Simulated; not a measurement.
# ScAl (Fd-3m)

Computed with DFT PBE, scalar-relativistic, plane waves, PAW.

Plane waves to 420 eV, a k mesh through Γ of 12×12×12 on the computed 4-atom cell and Gaussian smearing (0.10 eV); no spin polarisation.

The structure is relaxed at this level of theory with its symmetry kept, and needn't be the ground state of this composition.

```cif
data_structure
_symmetry_space_group_name_H-M 'P 1'
_symmetry_Int_Tables_number 1
_cell_length_a 4.8012
_cell_length_b 4.8012
_cell_length_c 4.8012
_cell_angle_alpha 60.000
_cell_angle_beta 60.000
_cell_angle_gamma 60.000
_cell_volume 78.26
loop_
_atom_site_label
_atom_site_type_symbol
_atom_site_fract_x
_atom_site_fract_y
_atom_site_fract_z
_atom_site_occupancy
Sc1 Sc 0.00000 0.00000 0.00000 1
Sc2 Sc 0.25000 0.25000 0.25000 1
Al1 Al 0.75000 0.75000 0.75000 1
Al2 Al 0.50000 0.50000 0.50000 1
```

* Space group: Fd-3m (No. 227)
* Volume per atom: 19.56 Å³
* Formation energy from the elements' standard states (uncorrected): -0.059 eV/atom
* Kohn–Sham band gap: none (metal)
* Density of states at the Fermi level: 4.9 states/eV per cell
* Orbital (Löwdin) character within 0.5 eV of the Fermi level: Sc 3d 74 %, Al 3p 15 %
* Bader charge by site (e): Sc (2 in the cell) 0.89, Al (2 in the cell) -0.89

Another cell of ScAl relaxed alike, in Pm-3m, lies 0.39 eV/atom lower, so this cell isn't the stable form at this level.

The cell was found from a structure generator's guess, not taken from experiment. Löwdin shares on free-atom orbitals overweight diffuse shells.

Wall time of the runs, where recorded: PBE cell relaxation (2 runs, 2 to 4 atoms), 12 to 13 s each; PBE single point (4 atoms), 32 s. They ran on one thread of Arm Neoverse V2. Launch command: `dft run input.yaml --threads 1 --pin off --max-ram 2560MiB --backend cpu --events-out ev --progress --plain --runs-dir out`. This isn't a like-for-like benchmark. The hosts were shared, so the times are rough. The program was a development build.
